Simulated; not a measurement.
Mechanical response of HgPd (P4/mmm)

```xyz
2
Lattice="3.0527 0.0000 0.0000 0.0000 3.0527 0.0000 0.0000 0.0000 3.7535" Properties=species:S:1:pos:R:3 pbc="T T T"
Hg    0.0000    0.0000    0.0000
Pd    1.5263    1.5263    1.8767
```

Conventional cell: a = 3.053 Å, b = 3.053 Å, c = 3.753 Å, α = 90.00°, β = 90.00°, γ = 90.00°. Around Hg (atom 1) lie 8 Pd at 2.86 Å and 4 Hg at 3.05 Å. Around Pd (atom 2) lie 8 Hg at 2.86 Å and 4 Pd at 3.05 Å.

Level of theory, where no other is named: r²SCAN, PAW on the program's default frozen-core files (fitted under PBE), scalar-relativistic. k mesh 14×14×12, Fermi-Dirac smearing of 0.100 eV, cutoff 500 eV. The cell was relaxed by PAW under this functional. This phase needn't be the one found at ambient conditions.

The cell is tetragonal and carries a residual pressure of 0.02 GPa at this level. Each strain component that symmetry leaves independent is applied at ±0.005 and ±0.01, the ions relax wherever a strain frees them, and the stress (tension positive, GPa) is read. Shears are engineering strains, γ = 2ε.

| strain | size | σxx | σyy | σzz | σyz | σxz | σxy |
| --- | --- | --- | --- | --- | --- | --- | --- |
| xx | -0.01 | -1.7914 | -1.0214 | -1.2547 | 0.0000 | 0.0000 | 0.0000 |
| xx | -0.005 | -0.8753 | -0.5114 | -0.6377 | 0.0000 | 0.0000 | 0.0000 |
| xx | +0.005 | 0.7913 | 0.4685 | 0.5638 | 0.0000 | 0.0000 | 0.0000 |
| xx | +0.01 | 1.5459 | 0.9397 | 1.1502 | 0.0000 | 0.0000 | 0.0000 |
| zz | -0.01 | -1.2728 | -1.2728 | -1.5511 | 0.0000 | 0.0000 | 0.0000 |
| zz | -0.005 | -0.6296 | -0.6296 | -0.7850 | 0.0000 | 0.0000 | 0.0000 |
| zz | +0.005 | 0.5717 | 0.5717 | 0.7087 | 0.0000 | 0.0000 | 0.0000 |
| zz | +0.01 | 1.1318 | 1.1318 | 1.4361 | 0.0000 | 0.0000 | 0.0000 |
| yz | -0.01 | -0.0357 | -0.0274 | -0.0571 | -0.5194 | 0.0000 | 0.0000 |
| yz | -0.005 | -0.0202 | -0.0181 | -0.0382 | -0.2596 | 0.0000 | 0.0000 |
| yz | +0.005 | -0.0202 | -0.0181 | -0.0382 | 0.2596 | 0.0000 | 0.0000 |
| yz | +0.01 | -0.0357 | -0.0274 | -0.0571 | 0.5194 | 0.0000 | 0.0000 |
| xy | -0.01 | -0.0244 | -0.0244 | -0.0483 | 0.0000 | 0.0000 | -0.3001 |
| xy | -0.005 | -0.0174 | -0.0174 | -0.0360 | 0.0000 | 0.0000 | -0.1499 |
| xy | +0.005 | -0.0174 | -0.0174 | -0.0360 | 0.0000 | 0.0000 | 0.1499 |
| xy | +0.01 | -0.0244 | -0.0244 | -0.0483 | 0.0000 | 0.0000 | 0.3001 |

The slope is [8(σ(+δ) − σ(−δ)) − (σ(+2δ) − σ(−2δ))]/(12δ), and the program imposes the crystal's symmetry on the matrix.

(1) What are the independent elastic constants?

(2) Is the crystal stable against homogeneous strain?

(3) What moduli does a random aggregate of grains have?

(4) With the density of 14.575 g/cm³, how fast does sound travel, and what Debye temperature follows?

Answers

(1) C11 = 166.6, C12 = 98.0, C13 = 120.1, C33 = 149.4, C44 = 51.9, C66 = 30.0 GPa.

(2) The least eigenvalue of the 6×6 matrix is 27.6 GPa, so yes.

(3) Voigt and Reuss bounds: B from 128.7 to 128.8 and G from 28.8 to 36.4 GPa; their means are B = 128.7 and G = 32.6 GPa. Then E = 9BG/(3B + G) = 90.2 GPa, ν = (3B − 2G)/(6B + 2G) = 0.383 and B/G = 3.95, on the ductile side of Pugh's 1.75 (a rule of thumb).

(4) 

```tsv
direction	slow (m/s)	middle (m/s)	fast (m/s)
x	1434	1888	3381
y	1434	1888	3381
z	1888	1888	3201
```

The mean of v⁻³ over directions and branches gives v_m = 1677 m/s and θ_D = (ħ/k_B) v_m (6π²n)^(1/3) = 192 K, n being atoms per volume. Young's modulus spans 40 to 120 GPa over directions, and the universal anisotropy index is 1.31.

Limits of these numbers: frozen-core PAW files fitted under PBE, their cores solved anew for the functional of the run; responses of metals move with mesh and smearing; no spin-orbit coupling on heavy atoms.

Time and hardware: the r2SCAN elastic-constant run behind this (2 atoms in its input) took 3.4 min of wall time on one thread of AMD EPYC 9R45 (Zen 5), with a peak memory of 0.98 GiB. The command was `dft run input.yaml --threads 1 --pin off --max-ram 2560MiB --backend cpu --events-out ev --progress --plain --runs-dir out`. The host was shared, so the time is rough. The program was a development build.
